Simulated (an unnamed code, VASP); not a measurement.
Si2S: VASP beside the unnamed code

The input INCAR:

```
SYSTEM = Si2S
  PREC = Accurate
  ENCUT = 600
  EDIFF = 1E-7
  ISMEAR = 0
  SIGMA = 0.1
  LREAL = .FALSE.
  LASPH = .TRUE.
  NELM = 100
  ALGO = Normal
  ISIF = 3
  LWAVE = .FALSE.
  LCHARG = .FALSE.
  GGA = PE
  IBRION = 2
  NSW = 80
  EDIFFG = -0.01
```

The input KPOINTS:

```
Automatic mesh
0
G
  12 12 4
  0 0 0
```

File POSCAR:

```
Si2S
1.0
    3.4168955012      0.0000000000      0.0000000000
   -1.7084477506      2.9591183062      0.0000000000
    0.0000000000      0.0000000000      9.6460445830
Si S
4 2
Direct
    0.6666666667      0.3333333333      0.9267533914
    0.3333333333      0.6666666667      0.4267533914
    0.6666666667      0.3333333333      0.5732466086
    0.3333333333      0.6666666667      0.0732466086
    0.0000000000      0.0000000000      0.7500000000
    0.0000000000      0.0000000000      0.2500000000
```

Input for the unnamed code:

```yaml
crystal:
  lattice:
    - [3.4168955012, 0.0, 0.0]
    - [-1.7084477506, 2.9591183062, 0.0]
    - [0.0, 0.0, 9.646044583]
  atoms:
    - { symbol: Si, position: [0.6666666667, 0.3333333333, 0.9267533914] }
    - { symbol: Si, position: [0.3333333333, 0.6666666667, 0.4267533914] }
    - { symbol: Si, position: [0.6666666667, 0.3333333333, 0.5732466086] }
    - { symbol: Si, position: [0.3333333333, 0.6666666667, 0.0732466086] }
    - { symbol: S, position: [0.0, 0.0, 0.75] }
    - { symbol: S, position: [0.0, 0.0, 0.25] }
basis:
  ecutwfc: 420
kpoints:
  mp_grid: { grid: [12, 12, 4] }
hamiltonian:
  xc: pbe
scf:
  occupations: { method: gaussian, width: 0.1 }
output:
  forces: true
  stress: true
  eigenvalues: true
relax:
  adjacent_minimum: "off"
  f_tol: 0.01
  max_steps: 60
  cell: { stress_tol: 0.1 }
```

Alike in both runs: task relaxation of cell and atoms; functional PBE; k mesh 12 × 12 × 4; occupations gaussian, width 0.1 eV; no spin polarisation.

```csv
,VASP,unnamed code
version,VASP 6.6.1,unnamed code
potentials or method,"VASP PAW PBE potentials, release 64 (Si, S)","scalar-relativistic, plane waves, PAW"
plane-wave cutoff (eV),600,420
valence electrons in the cell,28,28
```

```csv
,VASP,unnamed code,unnamed code less VASP
"gap on the k mesh at the Fermi level, each at its own relaxed structure (eV)",none,none,-
relaxed volume (Å³/atom),16.29,16.27,-0.012
relaxed cell length with the largest relative difference (Å),3.425,3.424,-0.0010
```

A gap of «none» marks a metal or a gap that the smearing closes.

Cost of the runs:

- unnamed code: 31 s of wall time on 1 thread of an Intel Xeon at 2.7 GHz, started by `dft run input.yaml --threads 1 --pin off --max-ram 2560MiB --backend cpu --events-out ev --progress --plain --runs-dir out`.

Each time is that of a single run on a host shared with other jobs, which can slow it. The unnamed code's time covers its whole relaxation, of 5 steps. The unnamed code was a development build.
